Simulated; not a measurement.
# NbN: relativistic levels of theory

What happens to NbN at a fixed cell under these changes: no relativity; spin-orbit coupling on; inner shells corrected to Dirac's equation?

Computed with an electronic-structure code (DFT, at the level named in each step, unless a step's input says otherwise).

### Step 1. Starting point

Symmetry: P-6m2, No. 187, hexagonal system. The conventional cell has a = 2.940 Å, b = 2.940 Å, c = 2.790 Å, α = 90.00°, β = 90.00°, γ = 120.00°. Nb (site symmetry -6m2) is surrounded by 6 N at 2.20 Å. Around N (site symmetry -6m2) lie 6 Nb at 2.20 Å.

As a file:

```cif
data_structure
_symmetry_space_group_name_H-M 'P-6m2'
_symmetry_Int_Tables_number 187
_cell_length_a 2.9400
_cell_length_b 2.9400
_cell_length_c 2.7900
_cell_angle_alpha 90.000
_cell_angle_beta 90.000
_cell_angle_gamma 120.000
_cell_volume 20.88
loop_
_atom_site_label
_atom_site_type_symbol
_atom_site_symmetry_multiplicity
_atom_site_Wyckoff_symbol
_atom_site_fract_x
_atom_site_fract_y
_atom_site_fract_z
_atom_site_occupancy
Nb1 Nb 1 b 0.00000 0.00000 0.50000 1
N1 N 1 e 0.66667 0.33333 0.00000 1
```

The file gives the conventional cell by its symmetry; the runs use the cell typed in the input.

The cell comes from a crystallographic database entry that wasn't checked; take it as a given geometry, which may be far from equilibrium.

Atoms are numbered in the order of the input: Nb1, N2.

### Step 2. No relativity, LAPW

input.yaml

```yaml
crystal:
  lattice:
    - [2.9399979704, 0.0, 0.0]
    - [-1.4699989852, 2.5461129295, 0.0]
    - [0.0, 0.0, 2.79]
  atoms:
    - { symbol: Nb, position: [0.0, 0.0, 0.5] }
    - { symbol: "N", position: [0.6666666667, 0.3333333333, 0.0] }
kpoints:
  mp_grid: { grid: [16, 16, 15] }
  band_path:
    path:
      - [0.0, 0.0, 0.0]
      - [0.5, 0.0, 0.0]
      - [0.3333333333, 0.3333333333, 0.0]
      - [0.0, 0.0, 0.0]
      - [0.0, 0.0, 0.5]
      - [0.5, 0.0, 0.5]
      - [0.3333333333, 0.3333333333, 0.5]
      - [0.0, 0.0, 0.5]
      - [0.5, 0.0, 0.5]
    npoints: 5
scf:
  occupations: { method: fermi_dirac, width: 0.05 }
hamiltonian:
  xc: pbe
  pseudopotentials:
    kind: all_electron
    lapw: { basis_error: 0.00025 }
    relativity: none
output:
  forces: true
  stress: true
  eigenvalues: true
```

Output:

```text
LAPW: plane waves up to 9.783 Å⁻¹, error target 2.5e-4 eV per atom; N in spheres of 1.003 Å, 7 of its electrons in bands, Dirac shells []; Nb in spheres of 1.194 Å, 31 of its electrons in bands, Dirac shells []
Engine: dft
Pseudopotentials: kind: all_electron
Pseudopotential: Nb, LAPW, valence charge 31, Schrödinger's equation, point nucleus
Pseudopotential: N, LAPW, valence charge 7, Schrödinger's equation, point nucleus
Functional definition: PBE
  parameter kappa = 0.804
  parameter beta = 0.06672455060314922
  exchange = pbe_x(kappa = kappa, mu = beta*pi^2/3)
  correlation = pbe_c(beta = beta)
Crystal: 2 atoms, lattice volume = 20.885 Å³
Basis set: ecut = 364.64383738810153 eV, 327 PW (Γ), exchange–correlation at level 2
Bands: 23, of which v1, the nominal top of the filled ones, is band 19 counted from 1 (18 counted from 0)
Symmetry: 12 space group operations
Space group: P-6m2 (ITA 187), of the structure as read, at distance tolerance 2.8e-5 Å
k-points: 240 of 3840 (time reversal used)
Non-local potential: Nb, projectors of the file, none
Non-local potential: N, projectors of the file, none
Initial density: superposition of atomic densities (chi_scale 0.1, normalization cell, long waves kept (reshape's long-wave potential 0.00 eV rms))
Initial wavefunctions: plane waves of lowest kinetic energy (no species holds an atomic orbital)
Functional: x = pbe(κ = 0.804, μ = 0.2195149727645171), c = pbe(β = 0.06672455060314922)
iter 1 solved again at ethr=1.68e-2 eV; its pass at ethr=1.00e-1 eV (dr2=6.38e0 eV) is discarded
SCF iter   1: F=—  HF=-103683.655593 eV  |F-HF|=—  |Δ(HF+E_count)|=         —  Δρ=1.60e-1  dr2=6.37e0  ethr=1.68e-2  ⟨swp⟩=2.0  Hψ=36748  notcnv=0
preconditioner: auto → none  [metal: Δε(μ)=0.021 eV  Ē_g=19.865 eV  σ=0.050 eV  W_gap=0.10  n_scr=8 (ndim 8)  ℏωp=32.5 eV  f_vac=0.000  D(μ)=0.20/eV (n_scr^D=0)  sad-step TF]
iter 2 solved again at ethr=2.22e-4 eV; its pass at ethr=1.68e-2 eV (dr2=8.45e-2 eV) is discarded
SCF iter   2: F=—  HF=-103680.876193 eV  |F-HF|=—  |Δ(HF+E_count)|=    2.78e0  Δρ=2.67e-2  dr2=8.43e-2  ethr=2.22e-4  ⟨swp⟩=2.1  Hψ=27630  notcnv=0
SCF iter   3: F=—  HF=-103680.747977 eV  |F-HF|=—  |Δ(HF+E_count)|=   1.28e-1  Δρ=1.78e-2  dr2=6.45e-2  ethr=2.22e-4  ⟨swp⟩=3.0  Hψ=18155  notcnv=0
SCF iter   4: F=—  HF=-103680.742558 eV  |F-HF|=—  |Δ(HF+E_count)|=         —  Δρ=1.46e-3  dr2=4.35e-4  ethr=1.70e-4  ⟨swp⟩=2.0  Hψ=17760  notcnv=0
the basis was enlarged: its passes take 627.8 KiB over the memory plan, 1 of 1 planned eigensolver slots
SCF iter   5: F=—  HF=-103680.742475 eV  |F-HF|=—  |Δ(HF+E_count)|=   8.28e-5  Δρ=7.08e-4  dr2=1.12e-4  ethr=1.15e-6  ⟨swp⟩=2.8  Hψ=17156  notcnv=0
SCF iter   6: F=—  HF=-103680.742456 eV  |F-HF|=—  |Δ(HF+E_count)|=   1.89e-5  Δρ=1.87e-4  dr2=7.70e-6  ethr=2.95e-7  ⟨swp⟩=2.0  Hψ=16821  notcnv=0
SCF iter   7: F=-103680.742452 eV  HF=-103680.742452 eV  |F-HF|=1.45e-8  |Δ(HF+E_count)|=   3.72e-6  Δρ=1.40e-5  dr2=2.85e-8  ethr=2.03e-8  ⟨swp⟩=2.0  Hψ=16821  notcnv=0
SCF 1 converged in 7 iterations: F = -103680.742452 eV  dr2 = 2.85e-8
NSCF: frozen V_eff on 41 k-points
SCF converged after 7 iterations
Free energy (F): -103680.742452 eV
Harris-Foulkes:  -103680.742452 eV  (|F-HF|=1.45e-8)
Internal energy: -103680.739901 eV  (E = F + TS)
E sigma→0 (E₀):  -103680.741177 eV
Entropy (-TS):   -0.002551 eV (-1.275 meV/atom)
Fermi energy:    21.862331 eV
--- Per-component energies (eV) ---
  E_band       = -5105.894755
  E_kinetic    = 103631.641509
  E_xc         = -3368.110483
  E_electrostatic = -203944.270928  (all electrons and nuclei)
  E_smearing   = -0.002551  (= −TS)
  E_closure    = 0.000000  (closes the sum)
  E_atoms      = -103660.505620  (free atoms, spherical and without spin; not in F)
  Σ components = -103680.742452   (vs F -103680.742452, Δ=0.00e0)
  Basis errors (estimates in eV, not in F): energy 9.5e-5 per atom: plane waves 8.5e-5 (4.6e-5 summed), levels above the bands 8.3e-37, relativity 0.0e0, radial functions 1.1e-5, core shells 2.0e-12; eigenvalues (radial functions only) 2.8e-7; not estimated: angular momenta, meshes, grids; target (lapw.basis_error) 2.5e-4; muffin-tin radii N 1.003 Å, Nb 1.194 Å
--- Forces (eV/Å), atoms counted from 1 ---
  atom   1  Nb    -0.00000000     0.00000000     0.00000000
  atom   2  N      0.00000000     0.00000000     0.00000000
  max |Σ_I F_I| component: 2.78e-17 eV/Å
--- Stress (GPa, compression-positive) ---
       14.525774       0.000000       0.000000
       -0.000000      14.525774       0.000000
        0.000000       0.000000      31.304213
  P = ⅓ Tr σ = 20.1186 GPa (201.186 kbar)
--- Band table (eV; the first three rows and the last of 240) ---
  k-point 0: bands = ["-394.7978", "-355.2660", "-316.8277", "-316.8186", "-316.8186", "-174.3698", "-174.3698", "-174.3475", "-174.3475", "-174.3418", "-30.5838", "-8.5418", "-8.4329", "-8.4329", "5.2098", "17.2031", "17.2031", "17.7708", "19.6652", "25.0312", "25.0312", "25.4123", "25.4123"]
  k-point 1: bands = ["-394.7978", "-355.2660", "-316.8277", "-316.8186", "-316.8186", "-174.3698", "-174.3698", "-174.3475", "-174.3475", "-174.3418", "-30.5754", "-8.6145", "-8.4268", "-8.4268", "5.3025", "17.2412", "17.2412", "17.6504", "19.7728", "24.3565", "24.3565", "25.7916", "25.9157"]
  k-point 2: bands = ["-394.7978", "-355.2660", "-316.8277", "-316.8186", "-316.8186", "-174.3698", "-174.3698", "-174.3475", "-174.3475", "-174.3418", "-30.5516", "-8.8157", "-8.4095", "-8.4095", "5.5655", "17.2500", "17.3496", "17.3496", "20.1744", "23.4945", "23.4945", "26.1243", "26.2647"]
  k-point 239: bands = ["-394.7978", "-355.2660", "-316.8277", "-316.8186", "-316.8186", "-174.3698", "-174.3698", "-174.3475", "-174.3475", "-174.3417", "-30.1599", "-9.5898", "-9.1958", "-9.0134", "6.3949", "13.7793", "15.7634", "18.7198", "21.5854", "25.5554", "26.1906", "27.7914", "28.9724"]
```

Wall time 36 s (1 thread, shared host).

In short: pressure 20.12 GPa; no gap.

### Step 3. Spin-orbit coupling on, LAPW

Edit input.yaml of step 2 so:

```diff
@@ -26,6 +26,3 @@
   xc: pbe
-  pseudopotentials:
-    kind: all_electron
-    lapw: { basis_error: 0.00025 }
-    relativity: none
+  pseudopotentials: { kind: all_electron, lapw: { basis_error: 0.00025 } }
 output:
@@ -34 +31,4 @@
   eigenvalues: true
+magnetization:
+  noncollinear: true
+  spin_orbit: true
```

Output:

```text
LAPW: plane waves up to 9.792 Å⁻¹, error target 2.5e-4 eV per atom; Dirac's equation on spinors; N in spheres of 1.004 Å, 7 of its electrons in bands; Nb in spheres of 1.194 Å, 31 of its electrons in bands
[... 2 set-up lines as earlier in the session ...]
Pseudopotential: Nb, LAPW, valence charge 31, Dirac's equation, gaussian nucleus
Pseudopotential: N, LAPW, valence charge 7, Dirac's equation, gaussian nucleus
[... 5 set-up lines as earlier in the session ...]
non-collinear run that drives no moment, with spin-orbit: no starting moment large enough to seed its density (crystal.atoms[].spin), no starting occupations that ask for one, no magnetisation constraint and no magnetic field, so the semilocal B_xc is pinned to zero
Crystal: 2 atoms, lattice volume = 20.885 Å³
Basis set: ecut = 365.3303980036722 eV, 327 PW (Γ), exchange–correlation at level 2
Bands: 46, of which v1, the nominal top of the filled ones, is band 38 counted from 1 (37 counted from 0)
Symmetry: 12 space group operations + 12 with time reversal
Magnetic group: BNS 187.210 (UNI 1440), of the structure as read, at distance tolerance 2.8e-5 Å
k-points: 240 of 3840 (time reversal used)
[... 5 set-up lines as earlier in the session ...]
iter 1 solved again at ethr=1.62e-2 eV; its pass at ethr=1.00e-1 eV (dr2=6.15e0 eV) is discarded
SCF iter   1: F=—  HF=-105454.537358 eV  |F-HF|=—  |Δ(HF+E_count)|=         —  Δρ=1.57e-1  dr2=6.15e0  dr2_m=0.00e0 (ungated)  ethr=1.62e-2  |M|=0.00e0 ∫|m|=0.00e0 μB  β_m=0.30  ⟨swp⟩=2.0  Hψ=73688  notcnv=0
preconditioner: auto → none  [metal: Δε(μ)=0.008 eV  Ē_g=20.311 eV  σ=0.050 eV  W_gap=0.04  n_scr=8 (ndim 8)  ℏωp=32.5 eV  f_vac=0.000  D(μ)=0.11/eV (n_scr^D=0)  sad-step TF]
SCF iter   2: F=—  HF=-105452.048486 eV  |F-HF|=—  |Δ(HF+E_count)|=    2.49e0  Δρ=7.56e-2  dr2=1.48e0  dr2_m=0.00e0 (ungated)  ethr=1.62e-2  |M|=0.00e0 ∫|m|=0.00e0 μB  β_m=0.36  ⟨swp⟩=2.0  Hψ=30713  notcnv=0
iter 3 solved again at ethr=1.87e-4 eV; its pass at ethr=3.88e-3 eV (dr2=7.11e-2 eV) is discarded
SCF iter   3: F=—  HF=-105451.703669 eV  |F-HF|=—  |Δ(HF+E_count)|=   3.45e-1  Δρ=1.94e-2  dr2=7.11e-2  dr2_m=0.00e0 (ungated)  ethr=1.87e-4  |M|=0.00e0 ∫|m|=0.00e0 μB  β_m=0.55  ⟨swp⟩=2.0  Hψ=57414  notcnv=0
SCF iter   4: F=—  HF=-105451.696443 eV  |F-HF|=—  |Δ(HF+E_count)|=         —  Δρ=9.69e-3  dr2=2.21e-2  dr2_m=0.00e0 (ungated)  ethr=1.87e-4  |M|=0.00e0 ∫|m|=0.00e0 μB  β_m=0.56  ⟨swp⟩=2.0  Hψ=35517  notcnv=0
the basis was enlarged: its passes take 11.7 MiB over the memory plan, 1 of 1 planned eigensolver slots
SCF iter   5: F=—  HF=-105451.693510 eV  |F-HF|=—  |Δ(HF+E_count)|=   2.93e-3  Δρ=1.88e-3  dr2=7.66e-4  dr2_m=0.00e0 (ungated)  ethr=5.81e-5  |M|=0.00e0 ∫|m|=0.00e0 μB  β_m=0.61  ⟨swp⟩=2.0  Hψ=33655  notcnv=0
SCF iter   6: F=—  HF=-105451.693416 eV  |F-HF|=—  |Δ(HF+E_count)|=   9.39e-5  Δρ=1.31e-4  dr2=3.34e-6  dr2_m=0.00e0 (ungated)  ethr=2.01e-6  |M|=0.00e0 ∫|m|=0.00e0 μB  β_m=0.68  ⟨swp⟩=2.0  Hψ=33636  notcnv=0
SCF iter   7: F=-105451.693415 eV  HF=-105451.693415 eV  |F-HF|=2.73e-8  |Δ(HF+E_count)|=   1.19e-6  Δρ=2.01e-5  dr2=4.56e-8  dr2_m=0.00e0 (ungated)  ethr=8.78e-9  |M|=0.00e0 ∫|m|=0.00e0 μB  ⟨swp⟩=2.1  Hψ=33677  notcnv=0
SCF 1 converged in 7 iterations: F = -105451.693415 eV  dr2 = 4.56e-8
NSCF: frozen V_eff on 41 k-points
SCF converged after 7 iterations
Magnetization: |M| = 0.0000 μB,  M = (+0.0000, +0.0000, +0.0000) μB
Absolute magnetization: 0.0000 μB (∫|m|)
  site 0: m = (+0.0000, +0.0000, +0.0000) μB, |m| = 0.0000 μB  (R = 1.19 Å)
  site 1: m = (+0.0000, +0.0000, +0.0000) μB, |m| = 0.0000 μB  (R = 1.00 Å)
Free energy (F): -105451.693415 eV
Harris-Foulkes:  -105451.693415 eV  (|F-HF|=2.73e-8)
Internal energy: -105451.691185 eV  (E = F + TS)
E sigma→0 (E₀):  -105451.692300 eV
Entropy (-TS):   -0.002230 eV (-1.115 meV/atom)
Fermi energy:    21.902078 eV
--- Per-component energies (eV) ---
  E_band       = -5153.838510
  E_kinetic    = 109104.345290
  E_xc         = -3430.404695
  E_electrostatic = -211125.631780  (all electrons and nuclei)
  E_smearing   = -0.002230  (= −TS)
  E_closure    = 0.000000  (closes the sum)
  E_atoms      = -105430.911741  (free atoms, spherical and without spin; not in F)
  Σ components = -105451.693415   (vs F -105451.693415, Δ=0.00e0)
  Basis errors (estimates in eV, not in F): energy 9.2e-5 per atom: plane waves 8.0e-5 (4.4e-5 summed), levels above the bands 9.1e-35, relativity 2.4e-8, radial functions 1.1e-5, core shells 2.1e-12; eigenvalues (radial functions only) 2.9e-7; not estimated: angular momenta, meshes, grids; target (lapw.basis_error) 2.5e-4; muffin-tin radii N 1.004 Å, Nb 1.194 Å
--- Forces (eV/Å), atoms counted from 1 ---
  atom   1  Nb    -0.00000000     0.00000000     0.00000000
  atom   2  N      0.00000000     0.00000000     0.00000000
  max |Σ_I F_I| component: 6.52e-17 eV/Å
--- Stress (GPa, compression-positive) ---
       11.081141       0.000000       0.000000
       -0.000000      11.081141       0.000000
        0.000000       0.000000      29.654017
  P = ⅓ Tr σ = 17.2721 GPa (172.721 kbar)
--- Band table (eV; the first three rows and the last of 240) ---
  k-point 0: bands = ["-413.6807", "-413.6807", "-355.5282", "-355.5282", "-332.2191", "-332.2191", "-316.7093", "-316.7093", "-316.7036", "-316.7036", "-172.9115", "-172.9115", "-172.9052", "-172.9052", "-170.0302", "-170.0302", "-170.0180", "-170.0180", "-170.0129", "-170.0129", "-33.6174", "-33.6174", "-10.6374", "-10.6374", "-8.5215", "-8.5215", "-8.4456", "-8.4456", "4.9145", "4.9145", "17.2058", "17.2058", "17.2321", "17.2321", "17.8281", "17.8281", "19.5767", "19.5767", "25.2184", "25.2184", "25.2787", "25.2787", "25.2939", "25.2939", "25.5039", "25.5039"]
  k-point 1: bands = ["-413.6807", "-413.6807", "-355.5282", "-355.5282", "-332.2191", "-332.2191", "-316.7093", "-316.7093", "-316.7036", "-316.7036", "-172.9114", "-172.9114", "-172.9052", "-172.9052", "-170.0302", "-170.0302", "-170.0180", "-170.0180", "-170.0129", "-170.0129", "-33.6106", "-33.6106", "-10.6558", "-10.6558", "-8.5664", "-8.5664", "-8.4395", "-8.4395", "5.0101", "5.0101", "17.2393", "17.2489", "17.2693", "17.2693", "17.6641", "17.6641", "19.7138", "19.7138", "24.4662", "24.5173", "24.5173", "24.6118", "25.4039", "25.4039", "26.0073", "26.0836"]
  k-point 2: bands = ["-413.6807", "-413.6807", "-355.5282", "-355.5282", "-332.2191", "-332.2191", "-316.7093", "-316.7093", "-316.7036", "-316.7036", "-172.9114", "-172.9114", "-172.9052", "-172.9052", "-170.0302", "-170.0302", "-170.0180", "-170.0180", "-170.0129", "-170.0129", "-33.5915", "-33.5915", "-10.7131", "-10.7131", "-8.6843", "-8.6843", "-8.4222", "-8.4222", "5.2819", "5.2819", "17.1712", "17.1712", "17.3436", "17.3630", "17.3769", "17.3769", "20.1720", "20.1720", "23.5809", "23.6501", "23.6501", "23.7249", "25.7611", "25.7611", "26.3683", "26.4407"]
  k-point 239: bands = ["-413.6807", "-413.6807", "-355.5282", "-355.5282", "-332.2191", "-332.2191", "-316.7093", "-316.7093", "-316.7036", "-316.7036", "-172.9114", "-172.9114", "-172.9052", "-172.9052", "-170.0302", "-170.0302", "-170.0179", "-170.0179", "-170.0129", "-170.0129", "-33.2805", "-33.2805", "-11.3591", "-11.3135", "-9.4521", "-9.4088", "-9.1632", "-9.0562", "6.3395", "6.3454", "13.7735", "13.7871", "15.5986", "15.7309", "18.5691", "18.5754", "21.6227", "21.6317", "25.6812", "25.7843", "26.3887", "26.4119", "27.9112", "28.0753", "29.0965", "29.1549"]
```

It took 3.3 min on 1 thread, shared host.

Result: pressure 17.27 GPa; no gap.

Levels at the path's labelled points, in eV from the Fermi level:

```csv
point,band 35,band 36,band 37,band 38,band 39,band 40,band 41
Γ,-4.07,-4.07,-2.33,-2.33,3.32,3.32,3.38
M,-3.44,-3.44,-3.00,-3.00,2.59,2.59,3.36
K,-4.76,-4.74,-0.15,-0.05,0.88,0.94,1.06
Γ,-4.07,-4.07,-2.33,-2.33,3.32,3.32,3.38
A,-3.88,-3.88,-0.40,-0.40,-0.25,-0.25,2.65
L,-5.74,-5.74,0.24,0.24,4.07,4.07,4.30
H,-3.26,-3.26,-0.24,-0.24,3.77,3.88,4.52
A,-3.88,-3.88,-0.40,-0.40,-0.25,-0.25,2.65
L,-5.74,-5.74,0.24,0.24,4.07,4.07,4.30
```

(Continued in part 2 of 2.)
